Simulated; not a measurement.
Geometry optimisation: input, command and trajectory.

```yaml
crystal:
  lattice:
    - [3.1997435212, -5.5421183498, -5.3056159552]
    - [-6.3994870424, -1.0e-10, -5.3056159552]
    - [3.1997435211, 5.5421183499, -5.3056159552]
  atoms:
    - { symbol: B, position: [0.6753302698, 0.5086636031, 0.3419969364] }
    - { symbol: B, position: [0.3325220872, 0.1658554205, 0.9991887539] }
    - { symbol: B, position: [0.9991722873, 0.3329790802, 0.1670158345] }
    - { symbol: B, position: [0.5003491678, 0.8325056206, 0.1663124135] }
    - { symbol: B, position: [0.4996457469, 0.3336825011, 0.6658389539] }
    - { symbol: B, position: [0.1662325132, 1.0004575837, 0.3327510348] }
    - { symbol: B, position: [0.8334728276, 0.6661282122, 1.0011485582] }
    - { symbol: B, position: [0.1671242504, 0.4994177015, 0.8328991798] }
    - { symbol: B, position: [0.8327948789, 0.1678152249, 0.5001394942] }
    - { symbol: B, position: [0.6660843681, 0.9995658465, 0.8337909171] }
    - { symbol: B, position: [0.3344818916, 0.6668061609, 0.4994615455] }
    - { symbol: B, position: [0.9999711952, 0.8333045285, 0.6666378618] }
    - { symbol: B, position: [0.6659919332, 0.8357479351, 0.49887019] }
    - { symbol: B, position: [0.3211093408, 0.5045509773, 0.162919592] }
    - { symbol: B, position: [1.0024146018, 0.6655368567, 0.3326585998] }
    - { symbol: B, position: [0.4962529253, 0.1544426741, 0.3378843106] }
    - { symbol: B, position: [0.4997574616, 0.6668917145, 0.8317879754] }
    - { symbol: B, position: [0.1651213088, 0.3330907949, 0.5002250478] }
    - { symbol: B, position: [0.8335583812, 0.9984546421, 0.1664241282] }
    - { symbol: B, position: [0.1675026662, 0.8314450259, 0.9998649199] }
    - { symbol: B, position: [0.8322035233, 0.4993252665, 0.6690812684] }
    - { symbol: B, position: [0.671217644, 0.3295862587, 0.9877760075] }
    - { symbol: B, position: [0.3331982532, 1.0008359995, 0.6647783592] }
    - { symbol: B, position: [0.9981116925, 0.1665315866, 0.8341693329] }
    - { symbol: P, position: [0.2080818505, 0.0414151838, 0.8747485171] }
    - { symbol: P, position: [0.871740751, 0.2090390602, 0.0455850049] }
    - { symbol: P, position: [0.3789183383, 0.7050740843, 0.0423723936] }
    - { symbol: P, position: [0.3757057269, 0.2122516716, 0.5384074176] }
    - { symbol: P, position: [0.0430261595, 0.8743996832, 0.208488415] }
    - { symbol: P, position: [0.7061746687, 0.5418586696, 0.8796963112] }
    - { symbol: P, position: [0.0410663498, 0.3751550817, 0.7096928262] }
    - { symbol: P, position: [0.7085253363, 0.0463629779, 0.3728413354] }
    - { symbol: P, position: [0.5418217483, 0.8763594928, 0.7077330165] }
    - { symbol: P, position: [0.2130296445, 0.5395080021, 0.3751920029] }
    - { symbol: P, position: [0.8753385077, 0.708671841, 0.5420051743] }
    - { symbol: P, position: [0.5427790332, 0.7074864057, 0.3744909055] }
    - { symbol: P, position: [0.2084848169, 0.3752233765, 0.0423581009] }
    - { symbol: P, position: [0.8741530724, 0.5411575721, 0.2094456999] }
    - { symbol: P, position: [0.3756914342, 0.0418181502, 0.2085567098] }
    - { symbol: P, position: [0.3753069599, 0.541941822, 0.7078803526] }
    - { symbol: P, position: [0.0412136859, 0.2086402933, 0.3752751554] }
    - { symbol: P, position: [0.7086084887, 0.8745470192, 0.0419736266] }
    - { symbol: P, position: [0.0418894361, 0.70785573, 0.8754597254] }
    - { symbol: P, position: [0.7078242388, 0.3761123666, 0.540819739] }
    - { symbol: P, position: [0.5418900432, 0.2090247675, 0.8751514835] }
    - { symbol: P, position: [0.2087930587, 0.8752227694, 0.5411890633] }
    - { symbol: P, position: [0.8745223967, 0.0421263921, 0.7085561028] }
  host:
    lattice:
      - [3.1997435212, 0.0, 0.0]
      - [-1.5998717606, 2.7710591749, 0.0]
      - [0.0, 0.0, 5.3056159552]
    atoms:
      - { symbol: B, position: [0.6666666667, 0.3333333333, 0.5003791147] }
      - { symbol: B, position: [0.3333333333, 0.6666666667, 0.0003791147] }
      - { symbol: P, position: [0.6666666667, 0.3333333333, 0.8746208853] }
      - { symbol: P, position: [0.3333333333, 0.6666666667, 0.3746208853] }
total_charge: 1
basis:
  ecutwfc: 420
  xc_grid: 2
kpoints:
  mp_grid: { grid: [3, 3, 3], shift: [0.0, 0.0, 0.0] }
hamiltonian:
  xc: pbe
scf:
  occupations: { method: gaussian, width: 0.01 }
output:
  forces: true
  stress: false
  eigenvalues: true
  charged_corrections:
    defect_position: [0.54179304, 0.37512637, 0.2084597]
    epsilon: [[9.0331, 0.0, 0.0], [0.0, 9.0331, 0.0], [0.0, 0.0, 9.5572]]
  write_density: true
  write_potential: true
  elf: true
  volumetric_format: npy
relax:
  adjacent_minimum: "off"
  f_tol: 0.025
  max_steps: 45
```

```bash
dft run input.yaml --threads 4 --pin off --max-ram 8192MiB --backend cpu --events-out ev --progress --plain --runs-dir out
```

Theory: DFT PBE, scalar-relativistic, plane waves, PAW.

The cell holds a point defect: P vacancy (site b), charge +1.

Of 4 frames 4 are shown, positions in Å and forces in eV/Å; the SCF threshold varies from step to step.

```xyz
47
Lattice="3.1997 -5.5421 -5.3056 -6.3995 0.0000 -5.3056 3.1997 5.5421 -5.3056" Properties=species:S:1:pos:R:3:forces:R:3 pbc="T T T" step=1 free_energy_over_end_meV_per_atom=1.05
B     0.0000   -1.8474   -8.0963    0.0000    0.0000   -0.1069
B     3.1997    3.6947   -7.9455    0.0000    0.0000   -0.0462
B     1.6006   -4.6119   -7.9540    0.0339    0.0451   -0.0465
B    -3.1945   -1.8513   -7.9540    0.0221   -0.0519   -0.0465
B     1.5939    0.9211   -7.9540   -0.0560    0.0068   -0.0465
B    -4.8058    0.9229   -7.9555    0.0354    0.0625   -0.0440
B     1.6074    0.9293  -13.2680   -0.0317   -0.0356   -0.0136
B     0.0038    3.6898   -7.9555   -0.0718   -0.0005   -0.0440
B     3.1911   -1.8436   -7.9624    0.0467   -0.0097   -0.0136
B    -1.5975    0.9294  -13.2611    0.0364   -0.0619   -0.0440
B    -1.5988    0.9143   -7.9624   -0.0150    0.0453   -0.0136
B     0.0000   -1.8474  -13.2636    0.0000    0.0000    0.0188
B    -1.6211   -0.9262  -10.6145    0.2121   -0.0762   -0.0711
B    -1.6801   -0.8767   -5.2450   -0.1585    0.0814   -0.2289
B     0.0128   -3.7119  -10.6145   -0.0401    0.2217   -0.0711
B     1.6807   -0.8777   -5.2450    0.1497    0.0966   -0.2289
B    -0.0072    1.8402  -10.6029   -0.0025   -0.0053   -0.0154
B    -0.0027    1.8572   -5.2973   -0.0033    0.0048   -0.0154
B    -3.1899   -3.6973  -10.6029    0.0058    0.0005   -0.0154
B    -1.5855    4.6131  -10.6049   -0.0026    0.0386    0.0480
B     1.6083   -0.9040  -10.6145   -0.1720   -0.1456   -0.0711
B     3.1992    1.7544  -10.5506    0.0088   -0.1779   -0.2289
B    -3.2116    1.8377  -10.6049    0.0347   -0.0170    0.0480
B     4.7971   -0.9086  -10.6049   -0.0321   -0.0215    0.0480
P     3.1997    3.6947   -5.9648    0.0000    0.0000   -0.0412
P     1.5975   -4.5787   -5.9761    0.0852   -0.0278   -0.0545
P    -3.1641   -1.8652   -5.9761   -0.0667   -0.0598   -0.0545
P     1.5666    0.9017   -5.9761   -0.0185    0.0877   -0.0545
P    -4.7909    0.9170   -5.9737   -0.0948   -0.0329    0.0541
P     1.6068    0.9617  -11.2889   -0.0976    0.0638    0.0196
P     0.0014    3.7056   -5.9737    0.0759   -0.0657    0.0541
P     3.1634   -1.8604   -5.9833   -0.0064   -0.1165    0.0196
P    -1.6100    0.9195  -11.2793    0.0189    0.0986    0.0541
P    -1.5704    0.8987   -5.9833    0.1041    0.0527    0.0196
P     0.0000   -1.8474  -11.2798    0.0000    0.0000   -0.1335
P    -1.5925   -0.9327   -8.6203   -0.3873    0.2186    0.2794
P    -1.5986   -0.9207   -3.3217    0.0542   -0.0456    0.1507
P     0.0041   -3.6839   -8.6203    0.0043   -0.4447    0.2794
P     1.6018   -0.9263   -3.3217   -0.0666   -0.0242    0.1507
P    -0.0022    1.8432   -8.6223    0.0023    0.0393    0.0452
P    -0.0025    1.8514   -3.3167    0.0329   -0.0217    0.0452
P    -3.1950   -3.6946   -8.6223   -0.0352   -0.0177    0.0452
P    -1.5946    4.6197   -8.6227    0.0012   -0.0178   -0.0195
P     1.5884   -0.9256   -8.6203    0.3830    0.2261    0.2794
P     3.1965    1.8470   -8.6273    0.0124    0.0698    0.1507
P    -3.2012    1.8422   -8.6227   -0.0160    0.0079   -0.0195
P     4.7959   -0.9198   -8.6227    0.0148    0.0100   -0.0195
47
Lattice="3.1997 -5.5421 -5.3056 -6.3995 0.0000 -5.3056 3.1997 5.5421 -5.3056" Properties=species:S:1:pos:R:3:forces:R:3 pbc="T T T" step=2 free_energy_over_end_meV_per_atom=0.09
B     0.0000   -1.8474   -8.1197    0.0000    0.0000    0.0625
B     3.1997    3.6947   -7.9593    0.0000    0.0000   -0.0758
B     1.6114   -4.6193   -7.9594   -0.0159    0.0206    0.0042
B    -3.2062   -1.8569   -7.9594    0.0258    0.0034    0.0042
B     1.5949    0.9341   -7.9594   -0.0099   -0.0240    0.0042
B    -4.7995    0.9243   -7.9533   -0.0052    0.0267   -0.0367
B     1.5958    0.9181  -13.2606    0.0136   -0.0028   -0.0153
B    -0.0006    3.6946   -7.9533   -0.0206   -0.0179   -0.0367
B     3.2066   -1.8481   -7.9550   -0.0044    0.0131   -0.0153
B    -1.5994    0.9233  -13.2589    0.0258   -0.0089   -0.0367
B    -1.6026    0.9300   -7.9550   -0.0092   -0.0104   -0.0153
B     0.0000   -1.8474  -13.2645    0.0000    0.0000   -0.0026
B    -1.6073   -0.9246  -10.6021    0.0641   -0.0313   -0.0887
B    -1.7102   -0.8624   -5.2577   -0.0476    0.0276   -0.0973
B     0.0045   -3.7007  -10.6021   -0.0050    0.0711   -0.0887
B     1.7081   -0.8587   -5.2577    0.0477    0.0274   -0.0973
B    -0.0114    1.8418  -10.5992    0.0026    0.0020   -0.0185
B     0.0008    1.8600   -5.2936    0.0004   -0.0032   -0.0185
B    -3.1892   -3.7018  -10.5992   -0.0030    0.0012   -0.0185
B    -1.5938    4.6151  -10.6054    0.0095    0.0054   -0.0139
B     1.6027   -0.9168  -10.6021   -0.0591   -0.0399   -0.0887
B     3.2019    1.7212  -10.5633   -0.0001   -0.0550   -0.0973
B    -3.2057    1.8438  -10.6054   -0.0001   -0.0109   -0.0139
B     4.7995   -0.9168  -10.6054   -0.0094    0.0056   -0.0139
P     3.1997    3.6947   -5.9780    0.0000    0.0000    0.0787
P     1.6102   -4.5927   -5.9844   -0.0473    0.0250    0.0198
P    -3.1826   -1.8692   -5.9844    0.0453    0.0284    0.0198
P     1.5724    0.9197   -5.9844    0.0020   -0.0534    0.0198
P    -4.7920    0.9181   -5.9700   -0.0157   -0.0279    0.0369
P     1.5927    0.9480  -11.2831    0.0445    0.0697    0.0095
P     0.0010    3.7042   -5.9700    0.0320    0.0003    0.0369
P     3.1822   -1.8657   -5.9775   -0.0826    0.0037    0.0095
P    -1.6085    0.9198  -11.2756   -0.0163    0.0276    0.0369
P    -1.5752    0.9177   -5.9775    0.0381   -0.0733    0.0095
P     0.0000   -1.8474  -11.2848    0.0000    0.0000    0.1335
P    -1.6086   -0.9192   -8.6012   -0.0653    0.0168    0.0517
P    -1.6016   -0.9254   -3.3303    0.0344    0.0008    0.0683
P     0.0005   -3.7045   -8.6012    0.0181   -0.0649    0.0517
P     1.5993   -0.9213   -3.3303   -0.0165   -0.0302    0.0683
P    -0.0053    1.8513   -8.6195    0.0102   -0.0251   -0.0085
P     0.0061    1.8501   -3.3139   -0.0268    0.0037   -0.0085
P    -3.2004   -3.7013   -8.6195    0.0166    0.0213   -0.0085
P    -1.5984    4.6160   -8.6256   -0.0118   -0.0077    0.0227
P     1.6081   -0.9184   -8.6012    0.0472    0.0481    0.0517
P     3.2021    1.8467   -8.6360   -0.0179    0.0294    0.0683
P    -3.2026    1.8473   -8.6256   -0.0008    0.0141    0.0227
P     4.8009   -0.9212   -8.6256    0.0126   -0.0063    0.0227
47
Lattice="3.1997 -5.5421 -5.3056 -6.3995 0.0000 -5.3056 3.1997 5.5421 -5.3056" Properties=species:S:1:pos:R:3:forces:R:3 pbc="T T T" step=3 free_energy_over_end_meV_per_atom=0.01
B     0.0000   -1.8474   -8.1151    0.0000    0.0000    0.0361
B     3.1997    3.6947   -7.9594    0.0000    0.0000   -0.0420
B     1.6113   -4.6193   -7.9586   -0.0144    0.0070   -0.0015
B    -3.2062   -1.8568   -7.9586    0.0132    0.0090   -0.0015
B     1.5949    0.9340   -7.9586    0.0012   -0.0160   -0.0015
B    -4.8016    0.9257   -7.9546    0.0033    0.0029   -0.0127
B     1.5966    0.9175  -13.2622    0.0122    0.0016   -0.0055
B    -0.0008    3.6920   -7.9546   -0.0042    0.0014   -0.0127
B     3.2068   -1.8471   -7.9565   -0.0075    0.0098   -0.0055
B    -1.5971    0.9244  -13.2602    0.0008   -0.0044   -0.0127
B    -1.6036    0.9296   -7.9565   -0.0047   -0.0114   -0.0055
B     0.0000   -1.8474  -13.2599    0.0000    0.0000   -0.0191
B    -1.6070   -0.9255  -10.6046    0.0303   -0.0136   -0.0262
B    -1.7119   -0.8613   -5.2597   -0.0156    0.0137   -0.0349
B     0.0051   -3.7001  -10.6046   -0.0034    0.0331   -0.0262
B     1.7099   -0.8579   -5.2597    0.0197    0.0067   -0.0349
B    -0.0109    1.8425  -10.6010    0.0027   -0.0028    0.0010
B     0.0013    1.8592   -5.2954   -0.0037   -0.0010    0.0010
B    -3.1901   -3.7018  -10.6010    0.0010    0.0037    0.0010
B    -1.5931    4.6149  -10.6040   -0.0034    0.0002   -0.0086
B     1.6019   -0.9166  -10.6046   -0.0269   -0.0195   -0.0262
B     3.2017    1.7191  -10.5653   -0.0041   -0.0204   -0.0349
B    -3.2062    1.8433  -10.6040    0.0019    0.0029   -0.0086
B     4.7993   -0.9161  -10.6040    0.0016   -0.0031   -0.0086
P     3.1997    3.6947   -5.9746    0.0000    0.0000    0.0190
P     1.6089   -4.5926   -5.9842   -0.0151    0.0104    0.0117
P    -3.1819   -1.8681   -5.9842    0.0166    0.0079    0.0117
P     1.5730    0.9186   -5.9842   -0.0015   -0.0183    0.0117
P    -4.7929    0.9171   -5.9695   -0.0065   -0.0013    0.0109
P     1.5935    0.9503  -11.2850    0.0155    0.0216    0.0045
P     0.0024    3.7039   -5.9695    0.0044   -0.0050    0.0109
P     3.1798   -1.8662   -5.9794   -0.0264    0.0026    0.0045
P    -1.6090    0.9211  -11.2751    0.0022    0.0063    0.0109
P    -1.5736    0.9159   -5.9794    0.0109   -0.0242    0.0045
P     0.0000   -1.8474  -11.2792    0.0000    0.0000    0.0397
P    -1.6106   -0.9194   -8.6000   -0.0174    0.0047    0.0125
P    -1.6010   -0.9255   -3.3293    0.0130   -0.0021    0.0240
P     0.0016   -3.7062   -8.6000    0.0046   -0.0175    0.0125
P     1.5988   -0.9218   -3.3293   -0.0083   -0.0102    0.0240
P    -0.0051    1.8488   -8.6213    0.0047    0.0022    0.0030
P     0.0038    1.8511   -3.3157   -0.0005   -0.0052    0.0030
P    -3.1984   -3.6999   -8.6213   -0.0043    0.0030    0.0030
P    -1.5990    4.6144   -8.6237    0.0023    0.0027    0.0105
P     1.6090   -0.9166   -8.6000    0.0128    0.0127    0.0125
P     3.2019    1.8473   -8.6349   -0.0047    0.0123    0.0240
P    -3.2036    1.8487   -8.6237    0.0012   -0.0033    0.0105
P     4.8027   -0.9210   -8.6237   -0.0035    0.0006    0.0105
47
Lattice="3.1997 -5.5421 -5.3056 -6.3995 0.0000 -5.3056 3.1997 5.5421 -5.3056" Properties=species:S:1:pos:R:3:forces:R:3 pbc="T T T" step=4 free_energy_over_end_meV_per_atom=0.00
B     0.0000   -1.8474   -8.1077    0.0000    0.0000    0.0080
B     3.1997    3.6947   -7.9624    0.0000    0.0000    0.0021
B     1.6102   -4.6189   -7.9582    0.0041   -0.0022    0.0007
B    -3.2053   -1.8561   -7.9582   -0.0040   -0.0025    0.0007
B     1.5951    0.9329   -7.9582   -0.0002    0.0047    0.0007
B    -4.8016    0.9258   -7.9552   -0.0019    0.0002   -0.0002
B     1.5974    0.9178  -13.2626   -0.0030   -0.0019   -0.0003
B    -0.0009    3.6920   -7.9552    0.0007   -0.0017   -0.0002
B     3.2061   -1.8466   -7.9570    0.0031   -0.0016   -0.0003
B    -1.5971    0.9243  -13.2608    0.0011    0.0015   -0.0002
B    -1.6037    0.9288   -7.9570   -0.0001    0.0035   -0.0003
B     0.0000   -1.8474  -13.2612    0.0000    0.0000    0.0092
B    -1.6051   -0.9262  -10.6057   -0.0016   -0.0015    0.0040
B    -1.7134   -0.8598   -5.2610   -0.0025    0.0006    0.0029
B     0.0048   -3.6981  -10.6057    0.0021   -0.0007    0.0040
B     1.7120   -0.8573   -5.2610    0.0018    0.0019    0.0029
B    -0.0100    1.8428  -10.6007    0.0008    0.0012    0.0007
B     0.0011    1.8583   -5.2950    0.0006   -0.0013    0.0007
B    -3.1908   -3.7012  -10.6007   -0.0014    0.0001    0.0007
B    -1.5936    4.6154  -10.6045    0.0025    0.0002    0.0028
B     1.6004   -0.9179  -10.6057   -0.0005    0.0021    0.0040
B     3.2011    1.7171  -10.5666    0.0007   -0.0025    0.0029
B    -3.2055    1.8434  -10.6045   -0.0010   -0.0022    0.0028
B     4.7991   -0.9167  -10.6045   -0.0014    0.0020    0.0028
P     3.1997    3.6947   -5.9748    0.0000    0.0000   -0.0077
P     1.6080   -4.5925   -5.9837    0.0039   -0.0019   -0.0028
P    -3.1814   -1.8674   -5.9837   -0.0036   -0.0024   -0.0028
P     1.5733    0.9178   -5.9837   -0.0003    0.0043   -0.0028
P    -4.7936    0.9178   -5.9692    0.0011   -0.0019   -0.0022
P     1.5938    0.9507  -11.2854   -0.0032   -0.0026   -0.0037
P     0.0020    3.7029   -5.9692    0.0011    0.0019   -0.0022
P     3.1794   -1.8661   -5.9798    0.0038   -0.0015   -0.0037
P    -1.6080    0.9214  -11.2748   -0.0022    0.0000   -0.0022
P    -1.5735    0.9154   -5.9798   -0.0006    0.0041   -0.0037
P     0.0000   -1.8474  -11.2785    0.0000    0.0000   -0.0045
P    -1.6105   -0.9197   -8.5990    0.0075   -0.0036   -0.0051
P    -1.6008   -0.9252   -3.3292   -0.0003    0.0008    0.0016
P     0.0018   -3.7060   -8.5990   -0.0006    0.0083   -0.0051
P     1.5991   -0.9221   -3.3292    0.0008   -0.0002    0.0016
P    -0.0046    1.8486   -8.6210   -0.0008   -0.0037    0.0006
P     0.0034    1.8508   -3.3154   -0.0028    0.0026    0.0006
P    -3.1985   -3.6994   -8.6210    0.0036    0.0011    0.0006
P    -1.5989    4.6148   -8.6236   -0.0008   -0.0003   -0.0011
P     1.6087   -0.9165   -8.5990   -0.0069   -0.0047   -0.0051
P     3.2015    1.8473   -8.6348   -0.0006   -0.0006    0.0016
P    -3.2034    1.8484   -8.6236    0.0002    0.0008   -0.0011
P     4.8023   -0.9210   -8.6236    0.0006   -0.0006   -0.0011
```

The run took 2.6 min on 4 threads of Arm Neoverse N1 (shared host), peak memory 1.8 GiB.